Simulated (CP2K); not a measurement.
# InAs (R3m) in CP2K: further runs

The runs below take InAs through single point, with PBE.

Everything below comes from runs of CP2K 2026.2. Logs are shortened: lines on timing, memory, paths and dates and some standing lists are left out, and cuts for length are marked.

## 1. The cell of the first run

It takes space group R3m (No. 160, trigonal). The conventional cell has a = 4.268 Å, b = 4.268 Å, c = 10.873 Å, α = 90.00°, β = 90.00°, γ = 120.00°. Around In (site symmetry 3m) lie 4 As at 2.63 to 2.72 Å. Around As (site symmetry 3m) lie 4 In at 2.63 to 2.72 Å.

## 2. Single point, PBE (strain_c = 0.04)

Input file inas_scf.inp:

```
&GLOBAL
  PROJECT inas_scf
  RUN_TYPE ENERGY_FORCE
  PRINT_LEVEL LOW
&END GLOBAL
&FORCE_EVAL
  METHOD QS
  STRESS_TENSOR ANALYTICAL
  &DFT
    BASIS_SET_FILE_NAME BASIS_MOLOPT_UZH
    POTENTIAL_FILE_NAME POTENTIAL_UZH
    &MGRID
      CUTOFF 450
      REL_CUTOFF 60
      NGRIDS 4
    &END MGRID
    &QS
      METHOD GPW
      EPS_DEFAULT 1.0E-9
    &END QS
    &KPOINTS
      SCHEME MONKHORST-PACK 8 8 8
      GAMMA_CENTERED T
      SYMMETRY T
      SYMMETRY_BACKEND SPGLIB
    &END KPOINTS
    &SCF
      SCF_GUESS ATOMIC
      EPS_SCF 1.0E-6
      MAX_SCF 100
      ADDED_MOS 10
      CHOLESKY OFF
      EPS_EIGVAL 1.0E-7
      &DIAGONALIZATION ON
        ALGORITHM STANDARD
      &END DIAGONALIZATION
      &MIXING ON
        METHOD BROYDEN_MIXING
        ALPHA 0.4
        BETA 1.5
        NBUFFER 8
      &END MIXING
      &SMEAR ON
        METHOD FERMI_DIRAC
        ELECTRONIC_TEMPERATURE [K] 580.226
      &END SMEAR
    &END SCF
    &XC
      &XC_FUNCTIONAL PBE
      &END XC_FUNCTIONAL
    &END XC
    &PRINT
      &KPOINTS ON
      &END KPOINTS
      &MULLIKEN ON
      &END MULLIKEN
      &MO ON
        ENERGIES T
        OCCUPATION_NUMBERS T
        &EACH
          QS_SCF 0
        &END EACH
        ADD_LAST NUMERIC
      &END MO
      &LOWDIN ON
      &END LOWDIN
      &HIRSHFELD ON
        SHAPE_FUNCTION DENSITY
      &END HIRSHFELD
      &E_DENSITY_CUBE ON
        STRIDE 1
      &END E_DENSITY_CUBE
      &V_HARTREE_CUBE ON
        STRIDE 1
      &END V_HARTREE_CUBE
      &ELF_CUBE ON
        STRIDE 1
      &END ELF_CUBE
    &END PRINT
  &END DFT
  &SUBSYS
    &CELL
      ABC 4.2680965312 4.2680965313 4.3826514407
      ALPHA_BETA_GAMMA 60.8609448091 60.8609448088 60.0000000005
      PERIODIC XYZ
    &END CELL
    &COORD
      In  0.0000000000 0.0000000000 0.0000000000
      As  6.4021447968 3.6962800219 2.7182112553
    &END COORD
    &KIND In
      BASIS_SET TZVP-MOLOPT-PBE-GTH-q13
      POTENTIAL GTH-PBE-q13
    &END KIND
    &KIND As
      BASIS_SET TZVP-MOLOPT-PBE-GTH-q5
      POTENTIAL GTH-PBE-q5
    &END KIND
    &PRINT
      &ATOMIC_COORDINATES ON
      &END ATOMIC_COORDINATES
      &CELL ON
      &END CELL
    &END PRINT
  &END SUBSYS
  &PRINT
    &FORCES ON
    &END FORCES
    &STRESS_TENSOR ON
    &END STRESS_TENSOR
  &END PRINT
&END FORCE_EVAL
```

Potentials or basis: POTENTIAL_UZH In GTH-PBE-q13, As GTH-PBE-q5; TZVP-MOLOPT-PBE-GTH basis.

The run is started by

```bash
> OMP_NUM_THREADS=1 cp2k.psmp -i inas_scf.inp -o inas_scf.out
```

inas_scf.out:

```text

 CP2K| version string:                                       CP2K version 2026.2
 CP2K| Input file name                                              inas_scf.inp

 GLOBAL| Force Environment number                                              1
 GLOBAL| Basis set file name                                    BASIS_MOLOPT_UZH
 GLOBAL| Potential file name                                       POTENTIAL_UZH
 GLOBAL| MM Potential file name                                     MM_POTENTIAL
 GLOBAL| Coordinate file name                                      __STD_INPUT__
 GLOBAL| Method name                                                        CP2K
 GLOBAL| Project name                                                   inas_scf
 GLOBAL| Run type                                                   ENERGY_FORCE
 GLOBAL| FFT library                                                       FFTW3
[... 8 lines left out ...]
 GLOBAL| CPU model name                                                  UNKNOWN

 CELL| Volume [angstrom^3]:                                            57.176957
 CELL| Vector a [angstrom]:       4.268     0.000     0.000   |a| =     4.268097
 CELL| Vector b [angstrom]:       2.134     3.696     0.000   |b| =     4.268097
 CELL| Vector c [angstrom]:       2.134     1.232     3.624   |c| =     4.382651
 CELL| Angle (b,c), alpha [degree]:                                    60.860945
 CELL| Angle (a,c), beta  [degree]:                                    60.860945
 CELL| Angle (a,b), gamma [degree]:                                    60.000000
 CELL| Numerically orthorhombic:                                              NO
 CELL| Periodicity                                                           XYZ

 CELL_REF| Volume [angstrom^3]:                                        57.176957
 CELL_REF| Vector a [angstrom     4.268     0.000     0.000   |a| =     4.268097
 CELL_REF| Vector b [angstrom     2.134     3.696     0.000   |b| =     4.268097
 CELL_REF| Vector c [angstrom     2.134     1.232     3.624   |c| =     4.382651
 CELL_REF| Angle (b,c), alpha [degree]:                                60.860945
 CELL_REF| Angle (a,c), beta  [degree]:                                60.860945
 CELL_REF| Angle (a,b), gamma [degree]:                                60.000000
 CELL_REF| Numerically orthorhombic:                                          NO
 CELL_REF| Periodicity                                                       XYZ
[... 9 lines left out ...]
 TOTAL NUMBERS AND MAXIMUM NUMBERS

  Total number of            - Atomic kinds:                                   2
                             - Atoms:                                          2
                             - Shell sets:                                     2
                             - Shells:                                        17
                             - Primitive Cartesian functions:                 10
                             - Cartesian basis functions:                     58
                             - Spherical basis functions:                     51

  Maximum angular momentum of- Orbital basis functions:                        3
                             - Local part of the GTH pseudopotential:          0
                             - Non-local part of the GTH pseudopotential:      4

 MODULE QUICKSTEP: ATOMIC COORDINATES IN ANGSTROM

   Atom Kind Element         X             Y             Z       Z(eff)     Mass
      1    1 In   49      0.000000      0.000000      0.000000  13.0000 114.8180
      2    2 As   33      6.402145      3.696280      2.718211   5.0000  74.9216

 SCF PARAMETERS         Density guess:                                    ATOMIC
[... 9 lines left out ...]
                        --------------------------------------------------------
                        level_shift [a.u.]:                             0.000000
                        added MOs                                        10    0
                        --------------------------------------------------------
                        Mixing method:                            BROYDEN_MIXING
                                                charge density mixing in g-space
                        --------------------------------------------------------
                        Smear method:                                FERMI_DIRAC
                        Electronic temperature [K]:                        580.2
                        Electronic temperature [a.u.]:                  1.84E-03
                        Accuracy threshold:                             1.00E-10
                        --------------------------------------------------------
                        No outer SCF

 *******************************************************************************
                                    Kpoints
 *******************************************************************************
 BRILLOUIN| K-point scheme                                        Monkhorst-Pack
 BRILLOUIN| K-Point grid                                             8    8    8
 BRILLOUIN| Gamma-centered k-point mesh                                     ON
 BRILLOUIN| K-point symmetry accuracy                               0.100000E-05
[... 48 lines left out ...]

 Extrapolation method: initial_guess

 Number of electrons:                                                         18
 Number of occupied orbitals:                                                  9
 Number of molecular orbitals:                                                19

 Number of orbital functions:                                                 51
 Number of independent orbital functions:                                     51

 SCF WAVEFUNCTION OPTIMIZATION

  Step     Update method      Time    Convergence         Total energy    Change
  ------------------------------------------------------------------------------
     1 NoMix/Diag. 0.40E+00    3.2     1.07975721       -62.7180417187 -6.27E+01
     2 Broy./Diag. 0.40E+00    3.1     0.04500447       -62.6853015816  3.27E-02
     3 Broy./Diag. 0.40E+00    3.2     0.11857733       -62.6432676877  4.20E-02
     4 Broy./Diag. 0.40E+00    3.2     0.01152084       -62.6279534841  1.53E-02
     5 Broy./Diag. 0.40E+00    3.1     0.00730678       -62.6372994629 -9.35E-03
     6 Broy./Diag. 0.40E+00    3.2     0.00442616       -62.6388535196 -1.55E-03
     7 Broy./Diag. 0.40E+00    3.1     0.00066471       -62.6436902640 -4.84E-03
     8 Broy./Diag. 0.40E+00    3.2     0.00105553       -62.6471552115 -3.46E-03
     9 Broy./Diag. 0.40E+00    3.2     0.00007934       -62.6487106193 -1.56E-03
    10 Broy./Diag. 0.40E+00    3.2     0.00003922       -62.6485995052  1.11E-04
    11 Broy./Diag. 0.40E+00    3.1     0.00005014       -62.6485336343  6.59E-05
    12 Broy./Diag. 0.40E+00    3.2     0.00001420       -62.6485202177  1.34E-05
    13 Broy./Diag. 0.40E+00    3.2     0.00001822       -62.6484840976  3.61E-05
    14 Broy./Diag. 0.40E+00    3.2     0.00000569       -62.6484706859  1.34E-05
    15 Broy./Diag. 0.40E+00    3.1     0.00000184       -62.6484699659  7.20E-07
    16 Broy./Diag. 0.40E+00    3.2     0.00000028       -62.6484696391  3.27E-07

  *** SCF run converged in    16 steps ***

  Electronic density on regular grids:        -17.9999999745        0.0000000255
  Core density on regular grids:               17.9999999753       -0.0000000247
  Total charge density on r-space grids:        0.0000000008
  Total charge density g-space grids:           0.0000000008

  Overlap energy of the core charge distribution:               0.00000000100547
  Self energy of the core charge distribution:               -103.50942136637683
  Core Hamiltonian energy:                                     31.21852728604205
  Hartree energy:                                              18.67803690754120
  Exchange-correlation energy:                                 -9.03559309466453
  Electronic entropic energy:                                  -0.00001937260657
  Fermi energy:                                                 0.15414657048475

  Total energy:                                               -62.64846963905462
  Total energy (extrapolated to T->0):                        -62.64845995275135

 MO| EIGENVALUES AND OCCUPATION NUMBERS FOR K POINT 1
 MO|
 MO|  Index      Eigenvalue [a.u.]        Eigenvalue [eV]             Occupation
 MO|      1              -0.382196             -10.400083               2.000000
 MO|      2              -0.377677             -10.277111               2.000000
 MO|      3              -0.377169             -10.263286               2.000000
 MO|      4              -0.374142             -10.180918               2.000000
 MO|      5              -0.374061             -10.178722               2.000000
 MO|      6              -0.235924              -6.419808               2.000000
[... 340 lines left out ...]
 MO|     18               0.718120              19.541028               0.000000
 MO|     19               0.749996              20.408438               0.000000
 MO| Sum:                                                              18.000000
 MO| E(Fermi):            0.154147 a.u.          4.194541 eV
 MO| Band gap:            0.191072 a.u.          5.199328 eV

 [... the levels of further k-points ...]

 The electron density is written in Cube    file format to the file:

 inas_scf-ELECTRON_DENSITY-1_0.cube

 !-----------------------------------------------------------------------------!
                     Mulliken Population Analysis

 #  Atom  Element  Kind  Atomic population                           Net charge
       1     In       1         12.813285                              0.186715
       2     As       2          5.186715                             -0.186715
 # Total charge                             18.000000                  0.000000

 !-----------------------------------------------------------------------------!

 !-----------------------------------------------------------------------------!
                           Hirshfeld Charges

  #Atom  Element  Kind  Ref Charge     Population                    Net charge
      1       In     1      13.000         12.800                         0.200
      2       As     2       5.000          5.200                        -0.200

  Total Charge                                                           -0.000
 !-----------------------------------------------------------------------------!

 LOWDIN POPULATION ANALYSIS

 #  Atom  Element  Kind  Atomic population                           Net charge
       1     In       1         13.656067                             -0.656067
       2     As       2          4.343933                              0.656067
 # Total charge                             18.000000                  0.000000

               ----- ELF is computed on the real space grid -----

 ELF is written in Cube    file format to the file:

 inas_scf-ELF_S1-1_0.cube

 ENERGY| Total FORCE_EVAL ( QS ) energy [hartree]            -62.648469791715279

 FORCES| Atomic forces [hartree/bohr]
 FORCES|   Atom     x               y               z               |f|
 FORCES|      1 -4.09506283E-09  3.31037048E-09  6.18012682E-03   6.18012682E-03
 FORCES|      2  5.49340641E-09 -2.47096394E-09 -6.17940185E-03   6.17940185E-03
 FORCES| Sum     1.39834358E-09  8.39406534E-10  7.24964557E-07
 FORCES| Total atomic force                                       7.24966391E-07

 STRESS| Analytical stress tensor [bar]
 STRESS|                        x                   y                   z
 STRESS|      x        3.86272838326E+04  -1.58357536192E-01  -5.95681556463E-03
 STRESS|      y       -1.58357536192E-01   3.86275333793E+04   3.36657954783E-02
 STRESS|      z       -5.95681556463E-03   3.36657954783E-02  -4.05436867259E+03
 STRESS| 1/3 Trace                                             2.44001495131E+04
 STRESS| Determinant                                          -6.04942901166E+12

 STRESS| Eigenvectors and eigenvalues of the analytical stress tensor [bar]
 STRESS|                        1                   2                   3
 STRESS| Eigenvalues  -4.05436867261E+03   3.86272069986E+04   3.86276102132E+04
 STRESS|      x           0.000000139561      0.899692475514     -0.436524282834
 STRESS|      y          -0.000000788760      0.436524282834      0.899692475513
 STRESS|      z           1.000000000000      0.000000218751      0.000000770563
```

It took 66 s on 1 thread of Arm Neoverse V1, shared host; peak memory 0.33 GiB.

Results:

* Free energy: -1704.7516 eV
* Pressure: 2.4 GPa
* Largest force: 0.318 eV/Å
* Band gap on the k mesh: none (metal or under the smearing width)
* Mulliken charges: In +0.19; As -0.19 e
* Hirshfeld charges: In +0.20; As -0.20 e

Forces in eV/Å, atoms in the order of the input:
```
In   0.000  0.000  0.318
As   0.000  0.000 -0.318
```

Stress tensor (GPa, compression positive):
```
 3.86  0.00  0.00
 0.00  3.86  0.00
 0.00  0.00 -0.41
```

Caveat: Mulliken charges move with the basis; the basis of atomic orbitals isn't converged, which shifts pressures, moduli and gaps.

## 3. Single point, PBE (strain_c = 0.06)

Changes to inas_scf.inp since step 2:

```diff
@@ -82,4 +82,4 @@
     &CELL
-      ABC 4.2680965312 4.2680965313 4.3826514407
-      ALPHA_BETA_GAMMA 60.8609448091 60.8609448088 60.0000000005
+      ABC 4.2680965312 4.2680965313 4.4404616646
+      ALPHA_BETA_GAMMA 61.2759570984 61.2759570981 60.0000000005
       PERIODIC XYZ
@@ -88,3 +88,3 @@
       In  0.0000000000 0.0000000000 0.0000000000
-      As  6.4021447968 3.6962800219 2.7182112553
+      As  6.4021447968 3.6962800219 2.7704845487
     &END COORD
```

Potentials or basis: POTENTIAL_UZH In GTH-PBE-q13, As GTH-PBE-q5; TZVP-MOLOPT-PBE-GTH basis.

The run is started by

```bash
> OMP_NUM_THREADS=1 cp2k.psmp -i inas_scf.inp -o inas_scf.out
```

It took 64 s on 1 thread of Arm Neoverse V1, shared host; peak memory 0.33 GiB.

The run converged. Its results:

| Item | Value |
| --- | --- |
| Free energy | -1704.7420 eV |
| Pressure | 1.5 GPa |
| Largest force | 0.396 eV/Å |
| Band gap on the k mesh | none (metal or under the smearing width) |
| Mulliken charges | In +0.20; As -0.20 e |
| Hirshfeld charges | In +0.20; As -0.20 e |

Forces on the atoms (eV/Å):
```
In   0.000  0.000  0.396
As   0.000  0.000 -0.396
```

Stress tensor (GPa, compression positive):
```
 3.43  0.00  0.00
 0.00  3.43  0.00
 0.00  0.00 -2.32
```

Levels at points of the mesh, in eV from the Fermi level:
```tsv
k point	band 5	band 6	band 7	band 8	band 9	band 10	band 11	band 12	band 13	band 14
(0.00, 0.00, 0.00)	-14.37	-11.64	-0.67	-0.14	-0.03	-0.03	3.41	4.04	4.04	7.89
(0.00, 0.00, 0.50)	-14.36	-10.54	-5.54	-0.79	-0.79	1.07	4.78	4.78	6.76	9.21
(0.00, 0.50, 0.00)	-14.36	-10.26	-5.64	-1.07	-1.07	0.63	4.31	4.78	6.81	9.19
(0.00, 0.50, 0.50)	-14.35	-9.85	-5.72	-2.38	-2.10	1.47	2.04	8.36	8.87	9.36
```

Caveat: Mulliken charges move with the basis; the basis of atomic orbitals isn't converged, which shifts pressures, moduli and gaps.
